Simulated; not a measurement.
A 2-atom cell of TlF started from a crystallographic database, relaxed with r2SCAN+rVV10, was run in a PAW code under altered settings. All numbers are computed, without spin polarisation but where a row says otherwise.

```
CELL_PARAMETERS angstrom
-1.94872 1.94872 2.75708
1.94872 -1.94872 2.75708
1.94872 1.94872 -2.75708
ATOMIC_POSITIONS crystal
Tl 0.00000 0.00000 0.00000
F 0.50000 0.50000 0.00000
```

The base run's other keys:
```yaml
kpoints:
  mp_grid: { grid: [4, 4, 4] }
hamiltonian:
  xc: hse06
scf:
  occupations: { method: fixed }
  n_extra_bands: 4
```

It takes 11 iterations with 869 plane waves at 420 eV and 13 k points, and leaves a mean stress of +3.08 GPa. The gap over this mesh is 2.861 eV. It ran on 4 threads of Intel(R) Xeon(R) 6975P-C (Granite Rapids), on a shared host.

Outcomes, with energy and stress as changes against the base:
```
                                  setting    outcome  ΔF (meV/atom)  Δ mean stress (GPa)  gap on the mesh (eV)  iterations  wall time
                     hamiltonian.xc: pbe0  converged              –                 -0.2                 3.538          12      4.7 s
 PBE hybrid, exx coeff 0.4, omega 0.5 1/Å  converged              –                 -0.3                 2.711          12      5.3 s
PBE hybrid, exx coeff 0.15, omega 0.1 1/Å  converged              –                 +0.2                 2.672          10      4.8 s
                scf.exx.singularity: none  converged           +0.6                  0.0                 2.861          11        5 s
PBE hybrid, exx coeff -0.2, omega 0.3 1/Å    refused              –                    –                     –           –     0.03 s
   kpoints.mp_grid.shift: [0.5, 0.5, 0.5]  converged           -2.7                 -0.1                 4.146          11      5.5 s
```
A dash marks a value that wasn't obtained or can't be compared. Stress is positive in compression. The base took 4.9 s.

- hamiltonian.xc: pbe0. The mean stress moves by -0.2 GPa and the gap on the mesh by +0.677 eV (to 3.538). It's another functional on the same cell, so totals aren't comparable.
- PBE hybrid, exx coeff 0.4, omega 0.5 1/Å. That is 40 % exact exchange, screened with ω = 0.5 1/Å, against HSE06's 25 % screened at 0.208 1/Å. The mean stress moves by -0.3 GPa and the gap on the mesh by -0.150 eV (to 2.711). Totals of different functionals aren't comparable.
- PBE hybrid, exx coeff 0.15, omega 0.1 1/Å. That is 15 % exact exchange, screened with ω = 0.1 1/Å, against HSE06's 25 % screened at 0.208 1/Å. The mean stress moves by +0.2 GPa and the gap on the mesh by -0.189 eV (to 2.672). Totals of different functionals aren't comparable. The program warns that on this mesh the truncation of the exchange isn't bounded, so part of the change can be an error of the mesh.
- PBE hybrid, exx coeff -0.2, omega 0.3 1/Å. It is rejected at once. Error: invalid value for `hamiltonian.xc.exx.coeff`: must be finite and in (0, 1]; got -0.2
- kpoints.mp_grid.shift: [0.5, 0.5, 0.5]. The free energy moves by -2.7 meV an atom, the mean stress by -0.1 GPa and the gap on the mesh by +1.285 eV (to 4.146). The gap changes mostly because other points are sampled; a mesh that misses a band edge overestimates it.

Within 1 meV an atom, 0.1 GPa and 0.005 eV of the base stay: scf.exx.singularity: none.

Spin-orbit coupling is left out; in compounds of Pb, Bi, Tl or Hg it can lower a gap by up to about 1 eV, split its edges or invert the bands.

The stress of a hybrid is loosely converged in these runs.

The meshes of the hybrids are coarse, so their gaps aren't converged to the digits shown.
